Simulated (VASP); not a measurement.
The system is FeO (Wuestite).

```
CELL_PARAMETERS angstrom
2.15540 2.15540 4.31080
2.15540 -2.15540 0.00000
2.15540 2.15540 0.00000
ATOMIC_POSITIONS crystal
Fe 0.00000 0.00000 0.00000
Fe 0.50000 0.50000 0.00000
O 0.50000 0.00000 0.50000
O 0.00000 0.50000 0.50000
```

Base run:

- Program: VASP 6.6.1
- Functional: LDA
- Potentials or basis: VASP PAW LDA potentials, release 64 (Fe, O)
- Cutoff: 520 eV
- k mesh: 8 × 8 × 8
- Occupations: fermi-dirac, width 0.05 eV
- Spin: collinear spin, ferromagnetic start
- Starting moments: [3.0, 3.0, 0.0, 0.0] μB

Its results: band gap on the k mesh none (metal or under the smearing width); pressure -15.3 GPa.

Problem. The run is repeated on the same cell with these changes: spin from collinear spin, ferromagnetic start to no spin polarisation. What comes out?

Solution. Band gap on the k mesh none (metal or under the smearing width); pressure -39.9 GPa.

Caveats: semilocal functionals often make such compounds metallic where correlation or magnetic order opens a gap, which also shifts bond lengths; the pressure on the cell as given is tens of GPa (some runs); the run breaks the cell's symmetry a little (some runs).

Of two timed runs behind this (LDA single point; inputs of 4 atoms), the shorter took 46 s of wall time and the longer 1.7 min, on one MPI rank of Intel Xeon Platinum 8488C (Sapphire Rapids). Launch command: `mpirun -np 1 vasp_std > vasp.out`. The hosts were shared with other jobs, which can slow a run.
